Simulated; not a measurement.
# TiZn (Pm-3m): convergence with scf exx energy threshold

Aim: find how far scf exx energy threshold must go before the results for TiZn settle, at PBE0. This setting moves, with any that are tied to it; all else stays.

Everything below comes from runs of the program. Logs are shortened: lines on timing, memory, paths and dates and some standing lists are left out, and cuts for length are marked.

## 1. The structure

It takes space group Pm-3m (No. 221, cubic). Conventional cell: a = 3.124 Å, b = 3.124 Å, c = 3.124 Å, α = 90.00°, β = 90.00°, γ = 90.00°. Zn (site symmetry m-3m) has 8 Ti at 2.71 Å as nearest neighbours. Ti (site symmetry m-3m) has 8 Zn at 2.71 Å as nearest neighbours.

The cell comes from a database or a generator and needn't be the stable form of this composition.

## 2. With scf exx energy threshold 0.01

The input, input.yaml:

```yaml
crystal:
  lattice:
    - [3.12374757, 0.0, 0.0]
    - [0.0, 3.12374757, 0.0]
    - [0.0, 0.0, 3.12374757]
  atoms:
    - { symbol: Zn, position: [0.0, 0.0, 0.0] }
    - { symbol: Ti, position: [0.5, 0.5, 0.5] }
hamiltonian:
  xc: pbe0
  pseudopotentials: { kind: paw, level: accurate }
kpoints:
  mp_grid: { grid: [5, 5, 5] }
scf:
  occupations: { method: gaussian, width: 0.05 }
  exx: { energy_threshold: 0.01 }
output:
  forces: true
  stress: true
  eigenvalues: true
```

Potentials or basis: built-in PAW earlier set.

Command:

```sh
dft run input.yaml --threads 2 --pin off --max-ram 5632MiB --backend cpu --events-out ev --progress --plain --runs-dir out
```

Run time: 44 s. Hardware: 2 threads of Arm Neoverse V1, shared host; peak memory 2.1 GiB.

Results:

* Free energy: -9982.7711 eV
* Pressure: 0.4 GPa
* Band gap on the k mesh: 1.30 eV, indirect (least direct gap 1.54 eV)

## 3. With scf exx energy threshold 0.001

input.yaml, as its differences from that of step 2:

```diff
@@ -15,3 +15,3 @@
   occupations: { method: gaussian, width: 0.05 }
-  exx: { energy_threshold: 0.01 }
+  exx: { energy_threshold: 0.001 }
 output:
```

Potentials or basis: built-in PAW earlier set.

Command:

```sh
dft run input.yaml --threads 2 --pin off --max-ram 5632MiB --backend cpu --events-out ev --progress --plain --runs-dir out
```

Wall time 44 s (2 threads of Arm Neoverse V1, shared host); peak memory 2.1 GiB.

Results:

| Item | Value |
| --- | --- |
| Free energy | -9982.7711 eV |
| Pressure | 0.4 GPa |
| Band gap on the k mesh | 1.30 eV, indirect (least direct gap 1.54 eV) |

## 4. With scf exx energy threshold 0.0001

input.yaml, as its differences from that of step 3:

```diff
@@ -15,3 +15,3 @@
   occupations: { method: gaussian, width: 0.05 }
-  exx: { energy_threshold: 0.001 }
+  exx: { energy_threshold: 0.0001 }
 output:
```

Command:

```sh
dft run input.yaml --threads 2 --pin off --max-ram 5632MiB --backend cpu --events-out ev --progress --plain --runs-dir out
```

Wall time 42 s (2 threads of Arm Neoverse V1, shared host); peak memory 2.1 GiB.

What came out:

```
Free energy            : -9982.7711 eV
Pressure               : 0.4 GPa
Band gap on the k mesh : 1.30 eV, indirect (least direct gap 1.54 eV)
```

## 5. With scf exx energy threshold 1e-05

input.yaml, as its differences from that of step 4:

```diff
@@ -15,3 +15,3 @@
   occupations: { method: gaussian, width: 0.05 }
-  exx: { energy_threshold: 0.0001 }
+  exx: { energy_threshold: 1.0e-05 }
 output:
```

Command:

```sh
dft run input.yaml --threads 2 --pin off --max-ram 5632MiB --backend cpu --events-out ev --progress --plain --runs-dir out
```

Run time: 39 s. Hardware: 2 threads of Arm Neoverse V1, shared host; peak memory 2.1 GiB.

The run converged. Its results:

```
Free energy            : -9982.7711 eV
Pressure               : 0.4 GPa
Band gap on the k mesh : 1.30 eV, indirect (least direct gap 1.54 eV)
```

## 6. With scf exx energy threshold 1e-06

input.yaml, as its differences from that of step 5:

```diff
@@ -15,3 +15,3 @@
   occupations: { method: gaussian, width: 0.05 }
-  exx: { energy_threshold: 1.0e-05 }
+  exx: { energy_threshold: 1.0e-06 }
 output:
```

Potentials or basis: built-in PAW earlier set.

Command:

```sh
dft run input.yaml --threads 2 --pin off --max-ram 5632MiB --backend cpu --events-out ev --progress --plain --runs-dir out
```

Wall time 38 s (2 threads of Arm Neoverse V1, shared host); peak memory 2.1 GiB.

Results (log left out):

| Item | Value |
| --- | --- |
| Free energy | -9982.7711 eV |
| Pressure | 0.4 GPa |
| Band gap on the k mesh | 1.30 eV, indirect (least direct gap 1.54 eV) |

## 7. With scf exx energy threshold 1e-07

input.yaml, as its differences from that of step 6:

```diff
@@ -15,3 +15,3 @@
   occupations: { method: gaussian, width: 0.05 }
-  exx: { energy_threshold: 1.0e-06 }
+  exx: { energy_threshold: 1.0e-07 }
 output:
```

Potentials or basis: built-in PAW earlier set.

Command:

```sh
dft run input.yaml --threads 2 --pin off --max-ram 5632MiB --backend cpu --events-out ev --progress --plain --runs-dir out
```

Log:

```text
Warning: output.stress: scf.convergence.dr2_threshold = 1e-7 eV (the SCF's general default) is looser than the 2e-10 eV advised for a printed stress (1e-10 eV for each atom of the cell: 2). What an SCF threshold leaves in a stress goes as its square root, and in the free energy as the threshold itself, and one threshold admits the most on a small cell: of the crystals measured, under no hybrid functional and no lock of the moments, on runs that ended without the residual-converged pass, on stresses that held no estimate of that error, the worst erred by over 100 MPa in a component at 1e-7 eV an atom and by under 5 at 1e-10. Set scf.convergence.dr2_threshold to 2e-10 eV or tighter. The threshold is an SCF's pass mark: one that does not reach it within its budget of iterations ends unconverged, or closes short of it on a stop that the run arms, and scf.convergence.dr2_threshold's page says what that costs each kind of run
Warning: output.stress: scf.exx.energy_threshold = 1e-7 eV is looser than the 2e-8 eV advised for a stress under a hybrid functional (1e-8 eV for each atom of the cell: 2). Every SCF of the exchange loop can meet its threshold on dr2 while the loop round them stops early: no threshold on dr2 bounds what that leaves in the stress. Set scf.exx.energy_threshold to 2e-8 eV or tighter. The threshold is the loop's pass mark: a loop that does not reach it within its budget of cycles ends unconverged, and scf.exx.energy_threshold's page has the law
Warning: RAYON_NUM_THREADS=2 ignored (pool sized by the plan → 2); use --threads N
Engine: dft, aarch64-unknown-linux-gnu
Pseudopotentials: kind: paw, level: accurate
Pseudopotential: Zn, paw, valence charge 20, recommended cutoff 800 eV (high), Zn.paw
Pseudopotential: Ti, paw, valence charge 12, recommended cutoff 910 eV (high), Ti.paw
Functional definition: PBE0
  parameter a = 0.25
  parameter kappa = 0.804
  parameter beta = 0.06672455060314922
  exchange = (1 - a)*pbe_x(kappa = kappa, mu = beta*pi^2/3) + a*exact_x
  correlation = pbe_c(beta = beta)
Crystal: 2 atoms, lattice volume = 30.481 Å³
Basis set: ecut = 910 eV, 1935 PW (Γ), exchange–correlation on 64×64×64 points (8 copies of the dense FFT grid, shifted against one another)
Bands: 20, of which v1, the nominal top of the filled ones, is band 16 counted from 1 (15 counted from 0)
Symmetry: 48 space group operations
Space group: Pm-3m (ITA 221), of the structure as read, at distance tolerance 3.1e-5 Å
k-points: 10 of 125
Non-local potential: Zn, projectors of the file, l = 0: 3, l = 1: 3, l = 2: 3, l = 3: 1
Non-local potential: Ti, projectors of the file, l = 0: 2, l = 1: 2, l = 2: 2, l = 3: 1
PAW form: soft (Blöchl's): semilocal exchange-correlation on the pseudo side does not see the compensation charge
PAW frozen core: Zn, regenerated for the run's functional, and the local potential with it (the file was generated under x = pbe(κ = 0.804, μ = 0.2195149727645171), c = pbe(β = 0.06672455060314922))
PAW frozen core: Ti, regenerated for the run's functional, and the local potential with it (the file was generated under x = pbe(κ = 0.804, μ = 0.2195149727645171), c = pbe(β = 0.06672455060314922))
PAW one-centre angular grid: Zn, 590 points (default); XC on 64 Gauss nodes
PAW one-centre angular grid: Ti, 590 points (default); XC on 64 Gauss nodes
Initial density: superposition of atomic densities (chi_scale 0.1, normalization cell, long waves kept (reshape's long-wave potential 0.00 eV rms))
Initial wavefunctions: pseudopotential atomic-orbital guess
Functional: x = pbe(κ = 0.804, μ = 0.2195149727645171), c = pbe(β = 0.06672455060314922), warm-up for x = 0.75 pbe(κ = 0.804, μ = 0.2195149727645171) + 0.25 exact, c = pbe(β = 0.06672455060314922)
[... 35 lines left out ...]
SCF iter   6: F=—  HF=-9982.771094 eV  |F-HF|=—  |Δ(HF+E_count)|=   1.80e-8  Δρ=7.96e-6  dr2=8.19e-9  ethr=4.71e-10  ⟨swp⟩=3.7  Hψ=440  notcnv=0
SCF iter   7: F=-9982.771094 eV  HF=-9982.771094 eV  |F-HF|=3.89e-10  |Δ(HF+E_count)|=   1.81e-9  Δρ=1.30e-6  dr2=4.53e-10  ethr=2.49e-11  ⟨swp⟩=4.0  Hψ=556  notcnv=0
SCF 3 converged in 7 iterations: F = -9982.771094 eV  dr2 = 4.53e-10
  Residual-converged pass: ⟨swp⟩=3.0  Hψ=462  notcnv=0  max |occ|·‖R‖ = 7.5e-7 eV (tolerance 7.7e-7 eV)  dr2=4.45e-10  dr2_onsite=4.31e-11  max |Δocc| = 1.1e-83
hybrid outer 2: dexx = +4.812e-5 eV, tail = 6.27e-8 eV, Δε = 1.01e-2 eV (about 1.86e-4 eV left of the loop's levels)
Frozen-core exchange: fock
SCF iter   1: F=—  HF=-9982.771095 eV  |F-HF|=—  |Δ(HF+E_count)|=         —  Δρ=4.80e-6  dr2=3.24e-9  ethr=4.61e-10  ⟨swp⟩=3.2  Hψ=498  notcnv=0
preconditioner: auto → none  [insulator: Δε(μ)=1.303 eV  Ē_g=10.148 eV  σ=0.050 eV  W_gap=1.00  n_scr=6 (ndim 8)  ℏωp=26.9 eV  f_vac=0.000  D(μ)=0.00/eV (n_scr^D=0)]
SCF iter   2: F=-9982.771095 eV  HF=-9982.771095 eV  |F-HF|=7.37e-10  |Δ(HF+E_count)|=   2.11e-9  Δρ=3.10e-6  dr2=1.11e-9  ethr=7.15e-12  ⟨swp⟩=4.0  Hψ=490  notcnv=0
SCF 4 converged in 2 iterations: F = -9982.771095 eV  dr2 = 1.11e-9
  Residual-converged pass: ⟨swp⟩=3.0  Hψ=466  notcnv=0  max |occ|·‖R‖ = 7.4e-7 eV (tolerance 7.7e-7 eV)  dr2=1.11e-9  dr2_onsite=2.12e-10  max |Δocc| = 1.5e-83
hybrid outer 3: dexx = +4.058e-9 eV, tail = 2.66e-9 eV, Δε = 1.06e-4 eV (about 4.53e-5 eV left of the loop's levels), ΔF = 2.73e-29 eV/Å (tail inf)
hybrid SCF converged: 3 outer / 17 inner (+8 warm-up), last move |dexx| = 4.06e-9 eV, tail = 2.66e-9 eV
Stability not checked: this state was not tested for a lower state beside it, because the functional holds exact exchange (a hybrid, or Hartree-Fock), whose exchange loop this test does not read (fock_operator; see scf.lower_state_search)
Free energy (F): -9982.771095 eV
Frozen-core exchange: fock
Harris-Foulkes:  -9982.771095 eV  (|F-HF|=7.37e-10)
Internal energy: -9982.771095 eV  (E = F + TS)
E sigma→0 (E₀):  -9982.771095 eV
Fermi energy:    14.368693 eV
--- Per-component energies (eV) ---
  E_band       = -781.127702
  E_kinetic    = 1036.085007
  E_local      = -7609.682867  (includes V_loc(G=0)·N_el)
  E_nonlocal   = 1238.047519
  E_hartree    = 2797.787374
  E_xc         = -246.250157
  E_vxc        = -319.503840  (∫ρ·V_xc dr)
  E_exx        = -174.141927  (= α·E_x^exact, valence–valence)
  E_paw        = -2579.459813  (= ΣΔE_a)
  E_vpaw       = -373.363183  (= ΣTr[D̂ρ^β])
  E_aug_tail   = 0.000021  (compensation charges beyond the density's cutoff)
  E_ewald      = -4444.749563
  E_core_change = -0.406689  (= ΣΔE_core)
  E_smearing   = -0.000000  (= −TS)
  E_closure    = -0.000000  (closes the sum)
  Σ components = -9982.771095   (vs F -9982.771095, Δ=1.82e-12)
--- Forces (eV/Å), atoms counted from 1 ---
  atom   1  Zn    -0.00000000     0.00000000     0.00000000
  atom   2  Ti     0.00000000    -0.00000000     0.00000000
  max |Σ_I F_I| component: 5.02e-29 eV/Å
--- Stress (GPa, compression-positive) ---
        0.373327      -0.000000       0.000000
        0.000000       0.373327       0.000000
        0.000000       0.000000       0.373327
  P = ⅓ Tr σ = 0.3733 GPa (3.733 kbar)
--- Band table (eV; the first three rows and the last of 10) ---
  k-point 0: bands = ["-118.7378", "-71.2576", "-71.2576", "-71.2576", "-47.8618", "-22.3708", "-22.3708", "-22.3708", "4.1561", "4.4516", "4.4516", "5.0402", "5.0402", "5.0402", "12.9304", "12.9304", "17.9312", "17.9312", "17.9312", "21.7971"]
  k-point 1: bands = ["-118.7378", "-71.2585", "-71.2575", "-71.2575", "-47.8544", "-22.4557", "-22.3655", "-22.3655", "4.5008", "4.5349", "4.9685", "5.0020", "5.0020", "5.0574", "12.6801", "13.0590", "17.0425", "17.0425", "17.9260", "19.4953"]
  k-point 2: bands = ["-118.7377", "-71.2598", "-71.2573", "-71.2573", "-47.8423", "-22.5910", "-22.3574", "-22.3574", "4.5799", "4.7034", "4.9417", "4.9417", "5.0852", "7.1883", "10.3777", "13.2890", "16.1014", "16.1014", "17.9182", "18.6256"]
  k-point 9: bands = ["-118.7374", "-71.2593", "-71.2593", "-71.2592", "-47.8064", "-22.5271", "-22.5235", "-22.5235", "4.6936", "4.7353", "4.7353", "5.0969", "5.0969", "10.4179", "11.8039", "11.8039", "17.4434", "17.4434", "18.5094", "18.9322"]
```

It took 43 s on 2 threads of Arm Neoverse V1, shared host; peak memory 2.1 GiB.

Results:

```yaml
Free_energy: -9982.7711 eV
Pressure: 0.4 GPa
Band_gap_on_the_k_mesh: 1.30 eV, indirect (least direct gap 1.54 eV)
```

## 8. Summary

| scf exx energy threshold | energy less the tightest run, at zero smearing (meV/atom) | SCF cycles | CPU time (s) | peak memory (GiB) |
| --- | --- | --- | --- | --- |
| 0.01 | 0.00 | 22 | 83 | 2.1 |
| 0.001 | 0.00 | 22 | 84 | 2.1 |
| 0.0001 | 0.00 | 22 | 80 | 2.1 |
| 1e-05 | 0.00 | 22 | 74 | 2.1 |
| 1e-06 | 0.00 | 22 | 73 | 2.1 |
| 1e-07 | 0.00 | 25 | 82 | 2.1 |

Against the tightest run, the energy stays within 1 meV/atom from 0.01 on. The tightest run that finished is the yardstick and may itself not be fully converged.

Caveats: odd divisions of the mesh miss points on the zone boundary, where band edges often lie, so the gap on the mesh can be too wide; the PAW data sets come from PBE, with cores solved anew for the run's functional, which leaves a small shift of forces and pressure; the thresholds are loose for stress.
